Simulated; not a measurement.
# Sn (Fd-3m): notebook

One crystal, Sn, is run at these levels: HF; tasks: band structure, single point, equation of state.

Everything below comes from runs of the program. Logs are shortened: lines on timing, memory, paths and dates and some standing lists are left out, and cuts for length are marked.

### Step 1. The crystal as given

Symmetry: Fd-3m, No. 227, cubic system. The conventional cell has a = 6.467 Å, b = 6.467 Å, c = 6.467 Å, α = 90.00°, β = 90.00°, γ = 90.00°. Around Sn (site symmetry -43m) lie 4 Sn at 2.80 Å.

This isn't the form of Sn at room conditions, which is tetragonal (white tin).

### Step 2. Band structure, HF

Contents of input.yaml:

```yaml
crystal:
  lattice:
    - [0.0, 3.2333428, 3.2333428]
    - [3.2333428, 0.0, 3.2333428]
    - [3.2333428, 3.2333428, 0.0]
  atoms:
    - { symbol: Sn, position: [0.75, 0.75, 0.75] }
    - { symbol: Sn, position: [0.5, 0.5, 0.5] }
hamiltonian:
  xc: hf
  pseudopotentials: { kind: paw }
kpoints:
  mp_grid: { grid: [4, 4, 4] }
  band_path:
    path:
      - [[0.0, 0.0, 0.0], [0.5, 0.0, 0.5], [0.5, 0.25, 0.75], [0.375, 0.375, 0.75], [0.0, 0.0, 0.0], [0.5, 0.5, 0.5], [0.625, 0.25, 0.625], [0.5, 0.25, 0.75], [0.5, 0.5, 0.5], [0.375, 0.375, 0.75]]
      - [[0.625, 0.25, 0.625], [0.5, 0.0, 0.5]]
    npoints: 4
scf:
  occupations: { method: fermi_dirac, width: 0.05 }
  n_extra_bands: 6
output:
  forces: true
  stress: true
  eigenvalues: true
  fatbands: false
```

Potentials or basis: built-in PAW.

The run is started by

```bash
dft run input.yaml --threads 2 --pin off --max-ram 5632MiB --backend cpu --events-out ev --progress --plain --runs-dir out
```

Output:

```text
[... 2 lines left out ...]
Warning: RAYON_NUM_THREADS=2 ignored (pool sized by the plan → 2); use --threads N
scf.n_extra_bands = 6 over 14 filled bands (N_el = 28.0): the run solves 20 bands
Engine: dft, aarch64-unknown-linux-gnu
Pseudopotentials: kind: paw
Pseudopotential: Sn, paw, valence charge 14, recommended cutoff 420 eV (normal), Sn.paw
Functional definition: HF
  exchange = exact_x
  correlation = 0
Crystal: 2 atoms, lattice volume = 67.606 Å³
Basis set: ecut = 420 eV, 1363 PW (Γ)
Bands: 20, of which v1, the nominal top of the filled ones, is band 14 counted from 1 (13 counted from 0)
Symmetry: 48 space group operations
Space group: Fd-3m (ITA 227), of the structure as read, at distance tolerance 4.1e-5 Å
k-points: 8 of 64
Non-local potential: Sn, projectors of the file, l = 0: 2, l = 1: 2, l = 2: 2, l = 3: 2
PAW form: soft (Blöchl's): semilocal exchange-correlation on the pseudo side does not see the compensation charge
PAW frozen core: Sn, regenerated for the run's functional, and the local potential with it (the file was generated under x = pbe(κ = 0.804, μ = 0.2195149727645171), c = pbe(β = 0.06672455060314922))
PAW one-centre angular grid: Sn, 590 points (default); XC on 64 Gauss nodes
Initial density: superposition of atomic densities (neutral atoms: chi_scale 0, normalization atom), corrected by the library's trained network
Initial wavefunctions: pseudopotential atomic-orbital guess
Functional: x = pbe(κ = 0.804, μ = 0.2195149727645171), c = none, warm-up for x = 0 pbe(κ = 0.804, μ = 0.2195149727645171) + 1 exact, c = none
SCF iter   1: F=—  HF=-11901.535298 eV  |F-HF|=—  |Δ(HF+E_count)|=         —  Δρ=4.73e-3  dr2=8.56e-3  ethr=1.77e-3  ⟨swp⟩=11.4  Hψ=764  notcnv=0
preconditioner: auto → none  [insulator: Δε(μ)=0.662 eV  Ē_g=21.561 eV  σ=0.050 eV  W_gap=0.60  n_scr=14 (ndim 8)  ℏωp=23.9 eV  f_vac=0.091  D(μ)=0.82/eV (n_scr^D=0)]
iter 2 solved again at ethr=2.60e-6 eV; its pass at ethr=3.06e-5 eV (dr2=7.29e-4 eV) is discarded
SCF iter   2: F=—  HF=-11901.532256 eV  |F-HF|=—  |Δ(HF+E_count)|=   3.04e-3  Δρ=1.18e-3  dr2=7.38e-4  ethr=2.60e-6  ⟨swp⟩=3.9  Hψ=795  notcnv=0  defer=2
SCF iter   3: F=—  HF=-11901.532225 eV  |F-HF|=—  |Δ(HF+E_count)|=   3.18e-5  Δρ=3.53e-4  dr2=5.14e-5  ethr=2.60e-6  ⟨swp⟩=2.9  Hψ=290  notcnv=0  defer=2
SCF iter   4: F=—  HF=-11901.532253 eV  |F-HF|=—  |Δ(HF+E_count)|=   2.84e-5  Δρ=6.67e-5  dr2=2.11e-6  ethr=1.84e-7  ⟨swp⟩=4.2  Hψ=338  notcnv=0  defer=2
SCF iter   5: F=—  HF=-11901.532255 eV  |F-HF|=—  |Δ(HF+E_count)|=   2.51e-6  Δρ=1.73e-5  dr2=1.65e-7  ethr=7.54e-9  ⟨swp⟩=4.1  Hψ=443  notcnv=0  defer=1
SCF iter   6: F=—  HF=-11901.532255 eV  |F-HF|=—  |Δ(HF+E_count)|=   5.44e-8  Δρ=4.54e-6  dr2=6.27e-9  ethr=5.90e-10  ⟨swp⟩=3.1  Hψ=316  notcnv=0
SCF iter   7: F=-11901.532255 eV  HF=-11901.532255 eV  |F-HF|=0.00e0  |Δ(HF+E_count)|=  7.64e-11  Δρ=3.76e-7  dr2=3.21e-11  ethr=2.24e-11  ⟨swp⟩=4.0  Hψ=481  notcnv=0
SCF 1 converged in 7 iterations: F = -11901.532255 eV  dr2 = 3.21e-11
[... 2 lines left out ...]
Functional: x = 0 pbe(κ = 0.804, μ = 0.2195149727645171) + 1 exact, c = none
Frozen-core exchange: fock
[... 7 lines left out ...]
SCF 2 converged in 5 iterations: F = -11929.069520 eV  dr2 = 1.69e-8
hybrid outer 1: dexx = +2.839e-1 eV, tail = 4.11e-1 eV
Frozen-core exchange: fock
[... 8 lines left out ...]
SCF 3 converged in 7 iterations: F = -11929.494777 eV  dr2 = 3.18e-9
  Residual-converged pass: ⟨swp⟩=3.0  Hψ=308  notcnv=0  max |occ|·‖R‖ = 2.2e-6 eV (tolerance 2.4e-6 eV)  dr2=3.16e-9  dr2_onsite=1.73e-9  max |Δocc| = 5.2e-18
hybrid outer 2: dexx = +9.174e-2 eV, tail = 1.06e-1 eV, Δε = 1.42e0 eV (about 9.55e-1 eV left of the loop's levels)
Frozen-core exchange: fock
[... 4 lines left out ...]
SCF 4 stopped early in 3 iterations: F = -11929.619773 eV  dr2 = 1.31e-3
hybrid outer 3: dexx = +1.866e-2 eV, tail = 2.49e-2 eV, Δε = 9.00e-1 eV (about 2.53e-1 eV left of the loop's levels)
Frozen-core exchange: fock
[... 9 lines left out ...]
SCF 5 stopped early in 7 iterations: F = -11929.622909 eV  dr2 = 1.51e-6
hybrid outer 4: dexx = +8.232e-4 eV, tail = 4.22e-5 eV, Δε = 4.16e-2 eV (about 9.56e-3 eV left of the loop's levels)
Frozen-core exchange: fock
[... 5 lines left out ...]
SCF 6 converged in 4 iterations: F = -11929.622935 eV  dr2 = 4.76e-9
  Residual-converged pass: ⟨swp⟩=2.0  Hψ=268  notcnv=0  max |occ|·‖R‖ = 2.3e-6 eV (tolerance 2.4e-6 eV)  dr2=4.76e-9  dr2_onsite=8.20e-11  max |Δocc| = 0.0e0
hybrid outer 5: dexx = +2.882e-6 eV, tail = 2.21e-7 eV, Δε = 2.20e-3 eV (about 4.58e-4 eV left of the loop's levels)
Frozen-core exchange: fock
[... 3 lines left out ...]
SCF 7 converged in 2 iterations: F = -11929.622935 eV  dr2 = 4.49e-10
  Residual-converged pass: ⟨swp⟩=2.1  Hψ=273  notcnv=0  max |occ|·‖R‖ = 2.1e-6 eV (tolerance 2.4e-6 eV)  dr2=4.50e-10  dr2_onsite=4.96e-11  max |Δocc| = 0.0e0
hybrid outer 6: dexx = +7.252e-9 eV, tail = 2.21e-9 eV, Δε = 1.31e-4 eV (about 3.98e-5 eV left of the loop's levels), ΔF = 2.31e-17 eV/Å (tail 4.52e-17)
NSCF: frozen V_eff on 42 k-points
hybrid SCF converged: 6 outer / 28 inner (+7 warm-up), last move |dexx| = 7.25e-9 eV, tail = 2.21e-9 eV
Stability not checked: this state was not tested for a lower state beside it, because the functional holds exact exchange (a hybrid, or Hartree-Fock), whose exchange loop this test does not read (fock_operator; see scf.lower_state_search)
Free energy (F): -11929.622935 eV
Frozen-core exchange: fock
Harris-Foulkes:  -11929.622935 eV  (|F-HF|=2.75e-10)
Internal energy: -11929.622935 eV  (E = F + TS)
E sigma→0 (E₀):  -11929.622935 eV
Fermi energy:    9.313748 eV
--- Per-component energies (eV) ---
  E_band       = -460.551681
  E_kinetic    = 373.770493
  E_local      = -2278.632988  (includes V_loc(G=0)·N_el)
  E_nonlocal   = -74.970644
  E_hartree    = 1327.992978
  E_xc         = 0.000000
  E_vxc        = 0.000000  (∫ρ·V_xc dr)
  E_exx        = -338.896944  (= α·E_x^exact, valence–valence)
  E_paw        = -8590.288000  (= ΣΔE_a)
  E_vpaw       = -458.910869  (= ΣTr[D̂ρ^β])
  E_aug_tail   = -0.000001  (compensation charges beyond the density's cutoff)
  E_ewald      = -2351.022677
  E_core_change = 2.424848  (= ΣΔE_core)
  E_smearing   = -0.000000  (= −TS)
  E_closure    = 0.000001  (closes the sum)
  Σ components = -11929.622935   (vs F -11929.622935, Δ=1.82e-12)
--- Forces (eV/Å), atoms counted from 1 ---
  atom   1  Sn    -0.00000000     0.00000000     0.00000000
  atom   2  Sn     0.00000000    -0.00000000     0.00000000
  max |Σ_I F_I| component: 8.10e-18 eV/Å
--- Stress (GPa, compression-positive) ---
        3.926590       0.000000      -0.000000
       -0.000000       3.926590      -0.000000
       -0.000000      -0.000000       3.926590
  P = ⅓ Tr σ = 3.9266 GPa (39.266 kbar)
--- Band table (eV; the first three rows and the last of 8) ---
  k-point 0: bands = ["-23.3674", "-23.3674", "-23.3674", "-23.2956", "-23.2956", "-22.9377", "-22.9377", "-22.9377", "-22.8858", "-22.8858", "-8.4583", "6.7109", "6.7109", "6.7109", "12.1354", "14.0558", "14.0558", "14.0558", "17.5041", "20.7657"]
  k-point 1: bands = ["-23.4016", "-23.4016", "-23.3558", "-23.2447", "-23.2447", "-22.9669", "-22.9669", "-22.9508", "-22.8659", "-22.8659", "-7.5857", "1.6160", "5.7708", "5.7708", "12.4277", "15.1961", "15.1961", "17.3113", "18.8423", "19.4363"]
  k-point 2: bands = ["-23.4153", "-23.4153", "-23.3442", "-23.2203", "-23.2203", "-22.9738", "-22.9738", "-22.9642", "-22.8619", "-22.8619", "-5.9925", "-2.0574", "5.0735", "5.0735", "11.9312", "15.3322", "15.3322", "18.0386", "21.6678", "22.1878"]
  k-point 7: bands = ["-23.4571", "-23.4571", "-23.2035", "-23.2035", "-23.1037", "-23.1037", "-23.0480", "-23.0480", "-22.8085", "-22.8085", "-3.6596", "-3.6596", "2.5072", "2.5072", "16.0601", "16.0601", "16.1573", "16.1573", "22.8367", "22.8367"]
```

Run time: 2.3 min. Hardware: 2 threads of Arm Neoverse V1, shared host; peak memory 0.68 GiB.

The run converged, but a check on its numbers failed (symmetry, net force, bounds or a known fault of this set-up), so they aren't taken as properties of the crystal.

Caveat: the k mesh is coarse (spacing up to 0.42 Å⁻¹), so the values aren't converged, least of all with exact exchange; the mesh shows a gap though the element is a metal; spin-orbit coupling is left out, which moves the levels of the heavy elements; the PAW data sets come from PBE, with cores solved anew for the run's functional, which leaves a small shift of forces and pressure; the thresholds are loose for stress.

### Step 3. Single point, HF, 31.77 Å³/atom (volume scaled by 0.94)

Contents of input.yaml:

```yaml
crystal:
  lattice:
    - [0.0, 3.1673376916, 3.1673376916]
    - [3.1673376916, 0.0, 3.1673376916]
    - [3.1673376916, 3.1673376916, 0.0]
  atoms:
    - { symbol: Sn, position: [0.75, 0.75, 0.75] }
    - { symbol: Sn, position: [0.5, 0.5, 0.5] }
hamiltonian:
  xc: hf
  pseudopotentials: { kind: paw }
kpoints:
  mp_grid: { grid: [4, 4, 4] }
scf:
  occupations: { method: fermi_dirac, width: 0.05 }
output:
  forces: true
  stress: true
  eigenvalues: true
  write_density: true
  write_potential: true
  elf: true
  volumetric_format: npy
```

Potentials or basis: built-in PAW.

The run is started by

```bash
dft run input.yaml --threads 2 --pin off --max-ram 5632MiB --backend cpu --events-out ev --progress --plain --runs-dir out
```

Wall time 14 s (2 threads of Arm Neoverse V1, shared host); peak memory 0.65 GiB.

Results (log left out):

```yaml
Free_energy: -11929.4658 eV
Pressure: 8.7 GPa
Band_gap_on_the_k_mesh: 5.48 eV, indirect (least direct gap 6.10 eV)
```

Caveat: the k mesh is coarse (spacing up to 0.43 Å⁻¹), so the values aren't converged, least of all with exact exchange; spin-orbit coupling is left out, which moves the levels of the heavy elements; the PAW data sets come from PBE, with cores solved anew for the run's functional, which leaves a small shift of forces and pressure; the thresholds are loose for stress.

### Step 4. Single point, HF, 32.45 Å³/atom (volume scaled by 0.96)

Contents of input.yaml:

```yaml
crystal:
  lattice:
    - [0.0, 3.1896436215, 3.1896436215]
    - [3.1896436215, 0.0, 3.1896436215]
    - [3.1896436215, 3.1896436215, 0.0]
  atoms:
    - { symbol: Sn, position: [0.75, 0.75, 0.75] }
    - { symbol: Sn, position: [0.5, 0.5, 0.5] }
hamiltonian:
  xc: hf
  pseudopotentials: { kind: paw }
kpoints:
  mp_grid: { grid: [4, 4, 4] }
scf:
  occupations: { method: fermi_dirac, width: 0.05 }
output:
  forces: true
  stress: true
  eigenvalues: true
```

The run is started by

```bash
dft run input.yaml --threads 2 --pin off --max-ram 5632MiB --backend cpu --events-out ev --progress --plain --runs-dir out
```

Wall time 15 s (2 threads of Arm Neoverse V1, shared host); peak memory 0.64 GiB.

The run converged. Its results:

* Free energy: -11929.5319 eV
* Pressure: 7.0 GPa
* Band gap on the k mesh: 5.39 eV, indirect (least direct gap 5.87 eV)

Caveat: the k mesh is coarse (spacing up to 0.43 Å⁻¹), so the values aren't converged, least of all with exact exchange; spin-orbit coupling is left out, which moves the levels of the heavy elements; the PAW data sets come from PBE, with cores solved anew for the run's functional, which leaves a small shift of forces and pressure; the thresholds are loose for stress.

### Step 5. Single point, HF, 33.13 Å³/atom (volume scaled by 0.98)

Edit input.yaml of step 4 so:

```diff
@@ -2,5 +2,5 @@
   lattice:
-    - [0.0, 3.1896436215, 3.1896436215]
-    - [3.1896436215, 0.0, 3.1896436215]
-    - [3.1896436215, 3.1896436215, 0.0]
+    - [0.0, 3.2116418589, 3.2116418589]
+    - [3.2116418589, 0.0, 3.2116418589]
+    - [3.2116418589, 3.2116418589, 0.0]
   atoms:
```

The run is started by

```bash
dft run input.yaml --threads 2 --pin off --max-ram 5632MiB --backend cpu --events-out ev --progress --plain --runs-dir out
```

It took 15 s on 2 threads of Arm Neoverse V1, shared host; peak memory 0.65 GiB.

The run converged. Its results:

* Free energy: -11929.5838 eV
* Pressure: 5.4 GPa
* Band gap on the k mesh: 5.30 eV, indirect (least direct gap 5.65 eV)

Caveat: the k mesh is coarse (spacing up to 0.42 Å⁻¹), so the values aren't converged, least of all with exact exchange; spin-orbit coupling is left out, which moves the levels of the heavy elements; the PAW data sets come from PBE, with cores solved anew for the run's functional, which leaves a small shift of forces and pressure; the thresholds are loose for stress.

### Step 6. Single point, HF, 33.80 Å³/atom

Edit input.yaml of step 5 so:

```diff
@@ -2,5 +2,5 @@
   lattice:
-    - [0.0, 3.2116418589, 3.2116418589]
-    - [3.2116418589, 0.0, 3.2116418589]
-    - [3.2116418589, 3.2116418589, 0.0]
+    - [0.0, 3.2333428, 3.2333428]
+    - [3.2333428, 0.0, 3.2333428]
+    - [3.2333428, 3.2333428, 0.0]
   atoms:
```

Potentials or basis: built-in PAW.

The run is started by

```bash
dft run input.yaml --threads 2 --pin off --max-ram 5632MiB --backend cpu --events-out ev --progress --plain --runs-dir out
```

Wall time 16 s (2 threads of Arm Neoverse V1, shared host); peak memory 0.67 GiB.

The run converged. Its results:

| Item | Value |
| --- | --- |
| Free energy | -11929.6229 eV |
| Pressure | 3.9 GPa |
| Band gap on the k mesh | 5.22 eV, indirect (least direct gap 5.42 eV) |

Caveat: the k mesh is coarse (spacing up to 0.42 Å⁻¹), so the values aren't converged, least of all with exact exchange; spin-orbit coupling is left out, which moves the levels of the heavy elements; the PAW data sets come from PBE, with cores solved anew for the run's functional, which leaves a small shift of forces and pressure; the thresholds are loose for stress.

### Step 7. Single point, HF, 34.48 Å³/atom (volume scaled by 1.02)

Edit input.yaml of step 6 so:

```diff
@@ -2,5 +2,5 @@
   lattice:
-    - [0.0, 3.2333428, 3.2333428]
-    - [3.2333428, 0.0, 3.2333428]
-    - [3.2333428, 3.2333428, 0.0]
+    - [0.0, 3.2547562903, 3.2547562903]
+    - [3.2547562903, 0.0, 3.2547562903]
+    - [3.2547562903, 3.2547562903, 0.0]
   atoms:
```

The run is started by

```bash
dft run input.yaml --threads 2 --pin off --max-ram 5632MiB --backend cpu --events-out ev --progress --plain --runs-dir out
```

Run time: 17 s. Hardware: 2 threads of Arm Neoverse V1, shared host; peak memory 0.67 GiB.

It converged, with:

* Free energy: -11929.6505 eV
* Pressure: 2.6 GPa
* Band gap on the k mesh: 5.14 eV, indirect (least direct gap 5.21 eV)

Caveat: spin-orbit coupling is left out, which moves the levels of the heavy elements; the PAW data sets come from PBE, with cores solved anew for the run's functional, which leaves a small shift of forces and pressure; the thresholds are loose for stress.

### Step 8. Single point, HF, 35.16 Å³/atom (volume scaled by 1.04)

Edit input.yaml of step 7 so:

```diff
@@ -2,5 +2,5 @@
   lattice:
-    - [0.0, 3.2547562903, 3.2547562903]
-    - [3.2547562903, 0.0, 3.2547562903]
-    - [3.2547562903, 3.2547562903, 0.0]
+    - [0.0, 3.2758916636, 3.2758916636]
+    - [3.2758916636, 0.0, 3.2758916636]
+    - [3.2758916636, 3.2758916636, 0.0]
   atoms:
```

The run is started by

```bash
dft run input.yaml --threads 2 --pin off --max-ram 5632MiB --backend cpu --events-out ev --progress --plain --runs-dir out
```

Run time: 18 s. Hardware: 2 threads of Arm Neoverse V1, shared host; peak memory 0.69 GiB.

It converged, with:

```yaml
Free_energy: -11929.6676 eV
Pressure: 1.4 GPa
Band_gap_on_the_k_mesh: 4.99 eV, direct
```

Caveat: spin-orbit coupling is left out, which moves the levels of the heavy elements; the PAW data sets come from PBE, with cores solved anew for the run's functional, which leaves a small shift of forces and pressure; the thresholds are loose for stress.

### Step 9. Single point, HF, 35.83 Å³/atom (volume scaled by 1.06)

Edit input.yaml of step 8 so:

```diff
@@ -2,5 +2,5 @@
   lattice:
-    - [0.0, 3.2758916636, 3.2758916636]
-    - [3.2758916636, 0.0, 3.2758916636]
-    - [3.2758916636, 3.2758916636, 0.0]
+    - [0.0, 3.2967577782, 3.2967577782]
+    - [3.2967577782, 0.0, 3.2967577782]
+    - [3.2967577782, 3.2967577782, 0.0]
   atoms:
```

Potentials or basis: built-in PAW.

The run is started by

```bash
dft run input.yaml --threads 2 --pin off --max-ram 5632MiB --backend cpu --events-out ev --progress --plain --runs-dir out
```

It took 18 s on 2 threads of Arm Neoverse V1, shared host; peak memory 0.7 GiB.

The run converged. Its results:

```
Free energy            : -11929.6752 eV
Pressure               : 0.4 GPa
Band gap on the k mesh : 4.78 eV, direct
```

Caveat: spin-orbit coupling is left out, which moves the levels of the heavy elements; the PAW data sets come from PBE, with cores solved anew for the run's functional, which leaves a small shift of forces and pressure; the thresholds are loose for stress.

### Step 10. Equation of state, HF

Potentials or basis: built-in PAW.

This step only gathers the single runs of the series.

Results:

```yaml
Equilibrium_volume: "36.09 Å³/atom (rough: see the caveat)"
Bulk_modulus: 52 GPa (rough)
```

Energy against volume, from the lowest point:
```tsv
volume (Å³/atom)	energy (meV/atom)
31.775	104.73
32.451	71.67
33.127	45.70
33.803	26.15
34.479	12.37
35.155	3.83
35.831	0.00
```

Caveat: the k mesh is coarse (spacing up to 0.42 Å⁻¹), so the values aren't converged, least of all with exact exchange; the potentials were made for another functional, which shifts forces and pressure; the minimum lies near or beyond the end of the volumes run.
